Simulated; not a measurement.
Runs of the program on PtSe2 (Sudovikovite). Symmetry: P-3m1, No. 164, trigonal system. The conventional cell has a = 3.724 Å, b = 3.724 Å, c = 5.062 Å, α = 90.00°, β = 90.00°, γ = 120.00°. Pt (site symmetry -3m) has 6 Se at 2.49 Å as nearest neighbours. Around Se (site symmetry 3m) lie 3 Pt at 2.49 Å.

```csv
task,level,spin,cell,k mesh,cutoff (eV),atoms under strain,points for each segment of the path,gap on the mesh (eV),pressure (GPa),relaxed volume (Å³/atom)
relaxation of cell and atoms,revPBE+D4,off,relaxed,8 × 8 × 5,420,-,-,-,0.0,19.28
relaxation of cell and atoms,BPBE,off,relaxed,8 × 8 × 5,420,-,-,(b),0.0,(a)
elastic constants,PBEsol,off,as given,7 × 7 × 5,420,relaxed,-,none,0.2,-
band structure,r2SCAN,"SOC, no magnetisation",as given,8 × 8 × 5,500,-,14,none,4.9,-
```

Alike in all rows: potentials or basis built-in PAW; smearing fermi-dirac 0.05 eV.

Q: Fill in the values left out.

A: (a) 35.96; (b) 1.39.

Caveats: the PAW data sets come from PBE, with cores solved anew for the run's functional, which leaves a small shift of forces and pressure; the plane-wave basis is chosen anew once the cell has moved, so the energies of steps on either side of that aren't comparable (some runs); the volume moved by over 15 % (some runs); odd divisions of the mesh miss points on the zone boundary, where band edges often lie, so the gap on the mesh can be too wide (some runs); spin-orbit coupling is left out, which moves the levels of the heavy elements (some runs); the volume moved by +77 % from the deposited cell, more than functionals usually miss (some runs); elastic constants of metals need much finer meshes, so these are rough (some runs).

A k mesh can miss the band edges, and rows without SOC leave out spin-orbit coupling on Pt, Se.

A gap of «none» marks a metal or a gap under the smearing width.

Runs at the PBE level aren't shown here.

Wall-clock times with 3 atoms in the input: revPBE+D4 cell relaxation, 11 s; PBEsol elastic-constant run, 55 s; r2SCAN band structure with spin-orbit coupling, 69 s; BPBE cell relaxation, 89 s. They ran on 2 threads of Intel Xeon at 2.6 GHz (Ice Lake). Launch command: `dft run input.yaml --threads 2 --pin off --max-ram 5120MiB --backend cpu --events-out ev --progress --plain --runs-dir out`. The times give a sense of scale, and aren't a controlled comparison. The hosts were shared, so the times are rough. The program was a development build.
